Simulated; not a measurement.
KGaH₄, one structure, two calculations

Cell: a computed structure from the Materials Project (it need not be an observed phase), taken as it stands.

```cif
data_KGaH4
_symmetry_space_group_name_H-M 'Pnma'
_symmetry_Int_Tables_number 62
_cell_length_a 8.9747
_cell_length_b 5.5091
_cell_length_c 7.2293
_cell_angle_alpha 90.000
_cell_angle_beta 90.000
_cell_angle_gamma 90.000
loop_
_atom_site_label
_atom_site_type_symbol
_atom_site_symmetry_multiplicity
_atom_site_Wyckoff_symbol
_atom_site_fract_x
_atom_site_fract_y
_atom_site_fract_z
K K 4 c 0.6824 0.2500 0.3418
Ga Ga 4 c 0.0620 0.2500 0.6897
H9 H 4 c 0.8993 0.2500 0.6069
H13 H 4 c 0.1891 0.2500 0.5378
H17 H 8 d 0.9169 0.9834 0.1823
```

One atom of each set is listed.

First run. All values are calculated (DFT, PBE, plane waves and PAW, scalar-relativistic, 420 eV cutoff, Γ-centred 3×5×4 k-points, Fermi–Dirac smearing 0.02 eV), not measured.

| site | V_zz (10²¹ V/m²) | η |
| --- | --- | --- |
| K | 0.42 | 0.97 |
| Ga | -1.95 | 0.34 |
| H9 | 1.11 | 0.00 |
| H13 | 1.03 | 0.01 |
| H17 | 0.95 | 0.02 |

Second run. The same atoms and settings, except that the functional is r2SCAN and the cutoff is 500 eV.

(1) What does the second run give?

Results:

(1) 

```tsv
site	V_zz	η	change of V_zz
K	0.48	0.99	+0.06
Ga	-1.95	0.33	0.00
H9	1.10	0.01	-0.01
H13	1.02	0.01	-0.01
H17	0.93	0.02	-0.02
```

The largest change of V_zz is on K, from 0.42 to 0.48. In per cent, |V_zz| changes by 0 on Ga, -2 to -1 on H (all sites that start above 0.5).

Of two timed runs behind this (inputs of 24 atoms), the shorter took 37 s of wall time and the longer 84 s, on one thread of Arm Neoverse V2. Launch command: `dft run input.yaml --threads 1 --pin off --max-ram 2560MiB --backend cpu --events-out ev --progress --plain --runs-dir out`. The hosts were shared, so the times are rough. The program was a development build.
